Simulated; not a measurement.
What spin–orbit coupling does to the bands of CaTl

```yaml
crystal:
  lattice:
    - [3.84700, 0.00000, 0.00000]
    - [0.00000, 3.84700, 0.00000]
    - [0.00000, 0.00000, 3.84700]
  atoms:
    - { symbol: Ca, position: [0.00000, 0.00000, 0.00000] }
    - { symbol: Tl, position: [0.50000, 0.50000, 0.50000] }
```

Atoms are numbered in the order listed.

The cell is COD entry 9008809, as deposited and not checked against the literature; nothing was relaxed.

All numbers are computed: DFT, PBE, all-electron LAPW, scalar-relativistic; DFT, PBE, all-electron LAPW, Dirac equation with spin-orbit coupling.

The runs use a Γ-centred 10×10×10 k mesh, Fermi–Dirac smearing of 0.03 eV, basis error target 1 meV/atom, no spin polarisation.

Levels between -4 and 2 eV, each run counted from its own valence-band top where it has a gap, else its Fermi level. Scalar levels are listed once for both spins; with the coupling every spinor state is counted. Levels near the edges of the range can cross them.

At R (0.500, 0.500, 0.500) the scalar-relativistic levels are -1.37 (×3). What are they with spin–orbit coupling?

-1.89 (×2), -1.04 (×4).

At M (0.500, 0.500, 0.000) the scalar-relativistic levels are -1.35 (×2), 0.92. What are they with spin–orbit coupling?

-1.64 (×2), -0.99 (×2), 1.02 (×2).

Run times: of two timed runs behind this (inputs of 2 atoms), the shorter took 19 s of wall time and the longer 2.4 min, on one thread (processor not recorded). The program was a development build.
